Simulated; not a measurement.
**SrCl2: the effect of functional**

Crystal: SrCl2.

```
Sr Cl
1.0
     0.00000    3.55677    3.55677
     3.55677    0.00000    3.55677
     3.55677    3.55677    0.00000
Sr Cl
1 2
Direct
  0.00000 0.00000 0.00000
  0.75000 0.75000 0.75000
  0.25000 0.25000 0.25000
```

The cell isn't the ideal one: volume scaled by 1.06.

Alike in all runs:

```yaml
Program: an electronic-structure code
Task: single point
Potentials_or_basis: all-electron LAPW, scalar-relativistic
Basis_error_allowed: 0.002 eV/atom
k_mesh: 7 × 7 × 7
Occupations: fermi-dirac, width 0.05 eV
Spin: no spin polarisation
```

```csv
functional,cutoff,gap on the mesh (eV),pressure (GPa)
LDA,137 eV (chosen from the basis error),?,?
PBEsol,137 eV (chosen from the basis error),4.96,-2.7
r2SCAN,138 eV (chosen from the basis error),5.78,-1.7
```

**Question.** What does the run with functional LDA give?

**Answer.** gap on the mesh 4.70 eV; pressure -4.4 GPa.

Caveats: an odd mesh through Γ misses points on the zone boundary, where band edges often lie.

Wall time of the runs with 3 atoms in the input: LDA single point, 3.3 s; PBEsol single point, 3.4 s; r2SCAN single point, 4.5 s. They ran on 2 threads of Intel Xeon Platinum 8259CL (Skylake/Cascade Lake). Each time covers all that its run computed. The hosts were shared, and the program was a development build.
